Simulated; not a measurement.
**TiRu: stress in a strained cell**

Aim: deform TiRu (zz strain of -2 %) and compute stress, forces and field gradients with LAPW, PAW and all-electron datasets made for the crystal.

Computed with an electronic-structure code (DFT PBEsol, scalar-relativistic, unless a step's input says otherwise).

**1. The system as given**

The structure is cubic, space group Pm-3m (No. 221). The conventional cell has a = 3.067 Å, b = 3.067 Å, c = 3.067 Å, α = 90.00°, β = 90.00°, γ = 90.00°. Around Ti (site symmetry m-3m) lie 8 Ru at 2.66 Å. Ru (site symmetry m-3m) is surrounded by 8 Ti at 2.66 Å.

Structure file:

```cif
data_structure
_symmetry_space_group_name_H-M 'Pm-3m'
_symmetry_Int_Tables_number 221
_cell_length_a 3.0670
_cell_length_b 3.0670
_cell_length_c 3.0670
_cell_angle_alpha 90.000
_cell_angle_beta 90.000
_cell_angle_gamma 90.000
_cell_volume 28.85
loop_
_atom_site_label
_atom_site_type_symbol
_atom_site_symmetry_multiplicity
_atom_site_Wyckoff_symbol
_atom_site_fract_x
_atom_site_fract_y
_atom_site_fract_z
_atom_site_occupancy
Ti1 Ti 1 b 0.50000 0.50000 0.50000 1
Ru1 Ru 1 a 0.00000 0.00000 0.00000 1
```

The file gives the conventional cell by its symmetry; the runs use the cell typed in the input.

Atoms are numbered in the order of the input: Ti1, Ru2.

**2. After the deformation**

Space group Pm-3m before, P4/mmm after.

**3. LAPW, all electrons**

Input file input.yaml:

```yaml
crystal:
  lattice:
    - [3.067, 0.0, 0.0]
    - [0.0, 3.067, 0.0]
    - [0.0, 0.0, 3.00566]
  atoms:
    - { symbol: Ti, position: [0.5, 0.5, 0.5] }
    - { symbol: Ru, position: [0.0, 0.0, 0.0] }
kpoints:
  mp_grid: { grid: [12, 12, 12] }
  band_path:
    path:
      - [0.0, 0.0, 0.0]
      - [0.0, 0.5, 0.0]
      - [0.5, 0.5, 0.0]
      - [0.0, 0.0, 0.0]
      - [0.0, 0.0, 0.5]
      - [0.0, 0.5, 0.5]
      - [0.5, 0.5, 0.5]
      - [0.0, 0.0, 0.5]
      - [0.0, 0.5, 0.0]
    npoints: 5
scf:
  occupations: { method: fermi_dirac, width: 0.05 }
hamiltonian:
  xc: pbesol
  pseudopotentials: { kind: all_electron, lapw: { basis_error: 0.0005 } }
output:
  forces: true
  stress: true
  eigenvalues: true
```

The run is started by

```sh
> dft run input.yaml --threads 1 --pin off --max-ram 3072MiB --backend cpu --events-out ev --progress --plain --runs-dir out
```

**4. PAW on the default files**

Input file input.yaml:

```yaml
crystal:
  lattice:
    - [3.067, 0.0, 0.0]
    - [0.0, 3.067, 0.0]
    - [0.0, 0.0, 3.00566]
  atoms:
    - { symbol: Ti, position: [0.5, 0.5, 0.5] }
    - { symbol: Ru, position: [0.0, 0.0, 0.0] }
kpoints:
  mp_grid: { grid: [12, 12, 12] }
scf:
  occupations: { method: fermi_dirac, width: 0.05 }
hamiltonian:
  xc: pbesol
  pseudopotentials: { kind: paw }
output:
  forces: true
  stress: true
  eigenvalues: true
  efg: { contact_densities: true }
```

**5. All-electron PAW on datasets made for the crystal**

Edit input.yaml of step 4 so:

```diff
@@ -14,3 +14,3 @@
   xc: pbesol
-  pseudopotentials: { kind: paw }
+  pseudopotentials: { kind: all_electron, datasets: crystal }
 output:
```

(Steps that only read results are left out.)

Before running it: what results should come out? Wanted: pressure; largest shear or deviatoric stress.

**Answer**, as computed:

| quantity | value |
| --- | --- |
| pressure | LAPW -0.07, PAW -0.04, crystal datasets -0.07 GPa |
| largest shear or deviatoric stress (LAPW) | 4.33 GPa |

What this shows: The largest part of the stress beyond the pressure is 4.33 GPa in size, in the zz component; the atoms are carried along and not relaxed. No run of the undeformed cell stands beside it, so the pressure holds what the given cell had before the change. PAW: stress within 0.03 GPa of LAPW. Crystal datasets: stress within 0.01 GPa of LAPW.

Timing: 3 timed runs behind this (inputs of 2 atoms) took 6.9 to 69 s of wall time each, on one thread of Arm Neoverse V2. The hosts were shared with other jobs. The program was a development build.
